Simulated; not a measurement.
# Two self-consistent states of MgCrF6

Aim: solve MgCrF6 (a database structure at a slightly changed volume) from each of its saved states, at one geometry and mesh, and see which is lowest and how they differ.

Method: DFT, LDA, with U = 2.72 eV and J = 0.82 eV on Cr d, plane waves, PAW.

### 1 Geometry

It takes space group R-3 (No. 148, trigonal). Conventional cell: a = 5.069 Å, b = 5.069 Å, c = 13.085 Å, α = 90.00°, β = 90.00°, γ = 120.00°. Cr (site symmetry -3) has 6 F at 1.84 Å as nearest neighbours. Around F (site symmetry 1) lie 1 Cr at 1.84 Å and 1 Mg at 1.95 Å. Around Mg (site symmetry -3) lie 6 F at 1.95 Å.

Structure file:

```cif
data_structure
_symmetry_space_group_name_H-M 'P 1'
_symmetry_Int_Tables_number 1
_cell_length_a 5.0687
_cell_length_b 5.0687
_cell_length_c 5.2525
_cell_angle_alpha 118.849
_cell_angle_beta 90.000
_cell_angle_gamma 120.000
_cell_volume 97.05
loop_
_atom_site_label
_atom_site_type_symbol
_atom_site_fract_x
_atom_site_fract_y
_atom_site_fract_z
_atom_site_occupancy
Cr1 Cr 0.00000 0.00000 0.00000 1
F1 F 0.24500 0.90000 0.76000 1
F2 F 0.86000 0.10500 0.76000 1
F3 F 0.65500 0.51500 0.76000 1
F4 F 0.75500 0.10000 0.24000 1
F5 F 0.14000 0.89500 0.24000 1
F6 F 0.34500 0.48500 0.24000 1
Mg1 Mg 0.50000 0.00000 0.50000 1
```

The states: A, no atom with a moment over 0.3 μB (no spin polarisation); B, Cr1 up (collinear spin). Each run reads its own saved solution as saved_state.

### 2 Run from state A

The input, input.yaml:

```yaml
crystal:
  lattice:
    - [5.068672, 0.0, 0.0]
    - [-2.534336, 4.389603, 0.0]
    - [0.0, -2.926399, 4.361786]
  atoms:
    - { symbol: Cr, position: [0.0, 0.0, 0.0] }
    - { symbol: F, position: [0.245, 0.9, 0.76] }
    - { symbol: F, position: [0.86, 0.105, 0.76] }
    - { symbol: F, position: [0.655, 0.515, 0.76] }
    - { symbol: F, position: [0.755, 0.1, 0.24] }
    - { symbol: F, position: [0.14, 0.895, 0.24] }
    - { symbol: F, position: [0.345, 0.485, 0.24] }
    - { symbol: Mg, position: [0.5, 0.0, 0.5] }
kpoints:
  mp_grid: { grid: [5, 5, 5], shift: [0, 0, 0] }
magnetization:
  spin_polarized: false
scf:
  occupations: { method: fermi_dirac, width: 0.1117 }
  lower_state_search: "off"
  max_iter: 200
hamiltonian:
  pseudopotentials: { kind: paw }
  xc: lda
  hubbard:
    sites: [{ species: Cr, l: d, u: 2.72, j: 0.82 }]
    projectors: all-electron-ortho-atomic
basis:
  ecutwfc: 420
  fft_grid_basis: typed
output:
  forces: true
  stress: true
  eigenvalues: true
  bader: true
  populations: true
  elf: true
  write_potential: true
  volumetric_format: npy
  dos:
    e_range: [-12, 8]
    de: 0.05
    projected: { site_lists: { Cr: [Cr], F: [F], Mg: [Mg] } }
checkpoint:
  read: saved_state
```

Log (excerpt; [...] marks lines left out):

```text
Warning: crystal.lattice misses the space group found at crystal.symmetry.tolerance 1.0e-5 in a digit that the deck types, which is why this is a warning: making the lattice exact moves one of its numbers by a whole unit of that number's last typed decimal, or more. The operation that it [...]
Warning: RAYON_NUM_THREADS=1 ignored (pool sized by the plan → 1); use --threads N
Cr: projections on atomic orbitals take those of the free atom [Ne] 3s2 3p6 3d5 4s1, of charge +0.00 (hamiltonian.pseudopotentials.projection_atoms); the dataset's partial waves leave at most 7.0e-7 of an orbital's norm unspanned inside its sphere
F: projections on atomic orbitals take those of the free atom [He] 2s2 2p5, of charge +0.00 (hamiltonian.pseudopotentials.projection_atoms); the dataset's partial waves leave at most 1.6e-8 of an orbital's norm unspanned inside its sphere
Mg: projections on atomic orbitals take those of the free atom [He] 2s2 2p6 3s2, of charge +0.00 (hamiltonian.pseudopotentials.projection_atoms); the dataset's partial waves leave at most 2.0e-8 of an orbital's norm unspanned inside its sphere
[...]
Pseudopotentials: kind: paw
Pseudopotential: Cr, paw, valence charge 14, recommended cutoff 420 eV (normal), Cr.paw
Pseudopotential: F, paw, valence charge 7, recommended cutoff 420 eV (normal), F.paw
Pseudopotential: Mg, paw, valence charge 10, recommended cutoff 420 eV (normal), Mg.paw
Functional definition: SPW92
[...]
Crystal: 8 atoms, lattice volume = 97.047 Å³
Basis set: ecut = 420 eV, 1911 PW (Γ)
[...]
Free energy (F): -9990.465785 eV
[...]
E sigma→0 (E₀):  -9990.264202 eV
Entropy (-TS):   -0.403166 eV (-50.396 meV/atom)
Fermi energy:    3.566682 eV
[...]
--- DFT+U+J on-site energies (Liechtenstein; fll double counting; per corrected site; eV) ---
  site 0 (l=d): U=2.7200  J=0.8200  Tr N=4.0875  E_int=17.631024  E_dc=15.414242  E_U=2.216782
--- Forces (eV/Å), atoms counted from 1 ---
  atom   1  Cr     0.00000000     0.00000000     0.00000000
  atom   2  F     -0.82109278    -0.17408451     0.46252144
  atom   3  F      0.56130814    -0.62404471     0.46252159
  atom   4  F      0.25978464     0.79812970     0.46252110
  atom   5  F      0.82109278     0.17408451    -0.46252144
  atom   6  F     -0.56130814     0.62404471    -0.46252159
  atom   7  F     -0.25978464    -0.79812970    -0.46252110
  atom   8  Mg     0.00000000    -0.00000000     0.00000000
[...]
--- Stress (GPa, compression-positive) ---
       -6.577235       0.000004      -0.000000
       -0.000004      -6.577235       0.000000
        0.000000       0.000000      -5.502960
  P = ⅓ Tr σ = -6.2191 GPa (-62.191 kbar)
--- Band table (eV; the first three rows and the last of 23) ---
[...]
Occupation matrices written to <dir>
--- Löwdin populations: 8 sites ---
  site symbol       q [e]
     0     Cr     12.4129
     1      F      7.4938
     2      F      7.4938
     3      F      7.4938
     4      F      7.4938
     5      F      7.4938
     6      F      7.4938
     7     Mg      8.3439
  spilling = 0.004248 (of n_electrons = 66.000000)
--- Bader charges: 8 sites ---
  site symbol  charge [e]  shift [e]
     0     Cr      2.1831     0.0057
     1      F     -0.6584     0.0021
     2      F     -0.6584     0.0021
     3      F     -0.6584     0.0021
     4      F     -0.6584     0.0021
     5      F     -0.6584     0.0021
     6      F     -0.6584     0.0021
     7     Mg      1.7671     0.0068
  estimated error of the sums over rays = 1.4e-4 e
```

Wall time 58 s (1 thread, shared host); peak memory 0.48 GiB.

### 3 State A: levels and charges

States per cell by energy window, from dos.tsv and pdos.tsv (tetrahedra; eV from the Fermi level):

| from | to | total | Cr d | F p |
| --- | --- | --- | --- | --- |
| -8.0 | -7.0 | 0.97 | 0.12 | 0.77 |
| -7.0 | -6.0 | 5.19 | 0.70 | 4.29 |
| -6.0 | -5.0 | 10.78 | 1.25 | 9.38 |
| -5.0 | -4.0 | 4.80 | 0.19 | 4.53 |
| -4.0 | -3.0 | 14.24 | 0.10 | 14.04 |
| -3.0 | -2.0 | 0.00 | 0.00 | 0.00 |
| -2.0 | -1.0 | 0.00 | 0.00 | 0.00 |
| -1.0 | 0.0 | 0.04 | 0.03 | 0.01 |
| 0.0 | 1.0 | 5.97 | 4.38 | 1.37 |
| 1.0 | 2.0 | 0.00 | 0.00 | 0.00 |
| 2.0 | 3.0 | 4.01 | 2.69 | 0.99 |
| 3.0 | 4.0 | 0.00 | 0.00 | 0.00 |
| 4.0 | 5.0 | 0.00 | 0.00 | 0.00 |

By element, from the tables in the log (a charge is positive for electrons lost): Löwdin charges also hold the electrons that the projection spills.

| element | atoms | Bader charge (e) | Bader volume (Å³) | Löwdin charge (e) |
| --- | --- | --- | --- | --- |
| Cr | 1 | +2.18 | 6.8 | +1.59 |
| F | 6 | -0.66 | 14.2 | -0.49 |
| Mg | 1 | +1.77 | 4.4 | +1.66 |

Löwdin charges rest on a small set of atomic orbitals that misses 0.4 % of the electrons, so they need not add up to the cell's charge and can differ from Bader's even in sign.

Occupation eigenvalues of the Hubbard shells:

| atom | shell | spin | eigenvalues |
| --- | --- | --- | --- |
| Cr1 | d | each | 0.30 0.30 0.47 0.49 0.49 |

### 4 Run from state B

input.yaml: that of step 2 with these lines changed.

```diff
@@ -6,3 +6,3 @@
   atoms:
-    - { symbol: Cr, position: [0.0, 0.0, 0.0] }
+    - { symbol: Cr, position: [0.0, 0.0, 0.0], spin: 3.0 }
     - { symbol: F, position: [0.245, 0.9, 0.76] }
@@ -14,2 +14,3 @@
     - { symbol: Mg, position: [0.5, 0.0, 0.5] }
+  symmetry: { detect: false, time_reversal: true }
 kpoints:
@@ -17,3 +18,3 @@
 magnetization:
-  spin_polarized: false
+  spin_polarized: true
 scf:
```

Log (excerpt; [...] marks lines left out):

```text
Warning: RAYON_NUM_THREADS=1 ignored (pool sized by the plan → 1); use --threads N
Cr: projections on atomic orbitals take those of the free atom [Ne] 3s2 3p6 3d5 4s1, of charge +0.00 (hamiltonian.pseudopotentials.projection_atoms); the dataset's partial waves leave at most 7.0e-7 of an orbital's norm unspanned inside its sphere
F: projections on atomic orbitals take those of the free atom [He] 2s2 2p5, of charge +0.00 (hamiltonian.pseudopotentials.projection_atoms); the dataset's partial waves leave at most 1.6e-8 of an orbital's norm unspanned inside its sphere
Mg: projections on atomic orbitals take those of the free atom [He] 2s2 2p6 3s2, of charge +0.00 (hamiltonian.pseudopotentials.projection_atoms); the dataset's partial waves leave at most 2.0e-8 of an orbital's norm unspanned inside its sphere
[...]
[... 1 set-up line as earlier in the session ...]
[...]
       -0.000029      -0.000196      -4.672753
  P = ⅓ Tr σ = -5.3827 GPa (-53.827 kbar)
--- Band table (eV; the first three rows and the last of 126) ---
[...]
Occupation matrices written to <dir>
--- Löwdin populations: 8 sites ---
  site symbol       q [e]    m [muB]
     0     Cr     12.3378     1.8183
     1      F      7.5056     0.0167
     2      F      7.5056     0.0167
     3      F      7.5056     0.0167
     4      F      7.5056     0.0167
     5      F      7.5056     0.0167
     6      F      7.5056     0.0167
     7     Mg      8.3461     0.0033
  spilling = 0.004283 (of n_electrons = 66.000000)
--- Bader charges: 8 sites ---
  site symbol  charge [e]  shift [e]    m [muB]
     0     Cr      2.2347     0.0056     1.8690
     1      F     -0.6670     0.0021     0.0217
     2      F     -0.6670     0.0021     0.0217
     3      F     -0.6670     0.0021     0.0217
     4      F     -0.6670     0.0021     0.0217
     5      F     -0.6670     0.0021     0.0217
     6      F     -0.6670     0.0021     0.0217
     7     Mg      1.7672     0.0068     0.0011
  estimated error of the sums over rays = 1.4e-4 e
```

Run time: 1.8 min. Hardware: 1 thread of an x86-64 CPU, shared host; peak memory 0.73 GiB.

### 5 What state B looks like

Counts of states in windows (eV from the Fermi level; tetrahedra), total and projected:

```csv
from,to,total,up,down,Cr d,F p
-7.0,-6.0,0.46,0.43,0.02,0.08,0.34
-6.0,-5.0,6.51,3.53,2.98,1.14,5.09
-5.0,-4.0,8.71,4.55,4.15,1.08,7.47
-4.0,-3.0,4.59,1.82,2.77,0.25,4.26
-3.0,-2.0,13.42,6.62,6.81,0.13,13.20
-2.0,-1.0,2.30,1.04,1.26,0.01,2.29
-1.0,0.0,2.00,2.00,0.00,1.06,0.86
0.0,1.0,1.00,1.00,0.00,0.65,0.31
1.0,2.0,1.00,0.00,1.00,0.75,0.21
2.0,3.0,1.23,0.24,0.99,0.97,0.20
3.0,4.0,3.92,1.76,2.15,2.74,0.91
```

On the mesh the valence top lies at -0.33 eV and the conduction bottom at 0.19 eV on this scale.

Gathered by element (positive charge: electrons given up): Löwdin charges also hold the electrons that the projection spills.

```csv
element,atoms,Bader charge (e),Bader volume (Å³),Löwdin charge (e),"Bader moment, size (μB)"
Cr,1,+2.23,6.7,+1.66,1.87
F,6,-0.67,14.3,-0.50,0.02
Mg,1,+1.77,4.4,+1.65,0.00
```

The Löwdin projection spills 0.4 % of the electrons and depends on the orbitals chosen; where it disagrees with Bader's partition, neither is an observable.

Occupation eigenvalues of the Hubbard shells:

```
atom  shell  spin               eigenvalues
 Cr1      d    up  0.33 0.33 0.34 0.96 0.96
 Cr1      d  down  0.15 0.15 0.22 0.29 0.29
```

The main site moments: Cr1 up.

### 6 Comparison

```csv
state,free energy (meV/atom),largest site moment (μB),size of the net moment (μB/cell),gap (eV),pressure (GPa),largest force (eV/Å),SCF cycles
A,166.6,–,–,metal,-6.2,0.96,10
B,0.0,1.60,2.00,0.51,-5.4,0.82,11
```

**Reading.** State B lies lowest, 166.6 meV per atom under state A. They differ in kind: A is a metal, B is gapped. At the same volume their pressures differ by 0.8 GPa, the state with the larger moments having the higher pressure, so it wants the larger volume. Not all runs allow spin: where it is off, the gap in energy is mostly the cost of forbidding moments, not two ends of one search.

Limits of this run: a band edge lies within two smearing widths of the Fermi level; the k mesh is coarse for a cell without a gap.
